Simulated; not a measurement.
# Structures of GaP: which is lowest?

Plane-wave DFT with scalar-relativistic PAW potentials, cutoff 420 eV, Γ-centred meshes chosen by cell and gap, Gaussian smearing with energies taken to zero width. Every cell was relaxed (cell and atoms) in a run of its own, within the symmetry of its start. Functional: LDA.

Relaxed structures (starts from databases or built by putting these elements on another compound's sites):
A. F-43m, 2 atoms in the computed cell, a = 5.391 Å; sites (symmetry × multiplicity) Ga -43m × 4, P -43m × 4; start: database
B. P6_3mc, 4 atoms in the computed cell, a = 3.799 Å, c = 6.265 Å; sites (symmetry × multiplicity) Ga 3m. × 2, P 3m. × 2; start: database

Task: Rank them by energy. Could pressure change the order?

Result:
| structure | group | E − E(lowest) (meV/atom) | V (Å³/atom) | gap on mesh (eV) |
| --- | --- | --- | --- | --- |
| A | F-43m | 0.0 | 19.59 | 1.43 |
| B | P6_3mc | 7.4 | 19.58 | 1.29 |

A is lowest, 7 meV/atom under B. The two lowest differ in volume by under 3 %, too little for a first-order estimate of what pressure does to that pair (other pairs aren't weighed here); with rigid cells even 3 % in favour of the higher one would need about 2 GPa. Other structures may lie lower than all of these, and vibrations aren't counted.

Of two timed runs behind this (LDA cell relaxation; inputs of 2 to 4 atoms), the shorter needed 6.3 s of wall time and the longer 36 s, on 1 to 4 threads of Intel Xeon Platinum 8488C (Sapphire Rapids) or Intel Xeon at 2.7 GHz. The hosts were shared, so the times are rough. The program was a development build.
